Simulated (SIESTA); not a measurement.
# TaSeS under changes of volume

One of the cells (21.778 Å³/atom); the others are scaled copies at fixed shape and fractional positions:

```
Ta Se S
1.0
     3.43333    0.00000    0.00000
    -1.71666    2.97335    0.00000
     0.00000    0.00000    6.39995
Ta Se S
1 1 1
Direct
  0.00000 0.00000 0.01060
  0.66667 0.33333 0.74391
  0.33333 0.66667 0.24549
```

The cell comes from a database or a generator and needn't be the stable form of this composition.

```yaml
Program: SIESTA 5.4.2
Functional: LDA
Potentials_or_basis: PseudoDojo 0.4 standard (LDA files)
Basis: DZP (energy shift 0.003 Ry; two zetas on semicore shells)
Grid_cutoff: 800 Ry
Energy_shift: 0.003 Ry
k_mesh: 9 × 9 × 4
Occupations: fermi-dirac, width 0.05 eV
Spin: no spin polarisation
```

| volume (Å³/atom) | energy over the lowest point (meV/atom) | pressure (GPa) | largest force (eV/Å) |
| --- | --- | --- | --- |
| 20.471 | ? | ? | ? |
| 20.907 | 0.00 | -0.8 | 0.553 |
| 21.342 | 5.48 | -3.2 | 0.457 |
| 21.778 | 17.30 | -5.4 | 0.524 |
| 22.213 | 34.81 | -7.4 | 0.788 |
| 22.649 | 57.44 | -9.2 | 1.031 |
| 23.085 | 84.63 | -10.8 | 1.255 |

Question: What does the run at 20.471 Å³/atom give?

Answer: Energy over the lowest point 1.58 meV/atom; pressure 2.0 GPa; largest force 0.919 eV/Å.

Worked out: A Birch-Murnaghan fit of order 3 (a polynomial in V^(-2/3)) to the other rows has its minimum at 20.78 Å³/atom, just outside them, with B0 = V·E''(V) = 129 GPa and B' = 4.3 at fixed shape and positions, which overstates the stiffness. It gives 1.63 meV/atom at 20.471 Å³/atom, against the run's 1.58, and -dE/dV = 2.0 GPa, against 2.0.

Energies are extrapolated to zero smearing.

Caveats: short orbitals over semicore shells can move pressures by several GPa; the basis of atomic orbitals isn't converged, which shifts pressures, moduli and gaps; forces of over 1 eV/Å show positions far from the minimum, so gaps and moduli don't describe the material at rest (some runs).

Time and hardware: 7 timed runs behind this (LDA single point; inputs of 3 atoms) took 34 to 39 s of wall time each (median 36 s), on one thread of AMD EPYC 9R45 (Zen 5). Launch command of the longest: `siesta < TaSeS.fdf > TaSeS.out 2>&1`. The hosts were shared with other jobs.
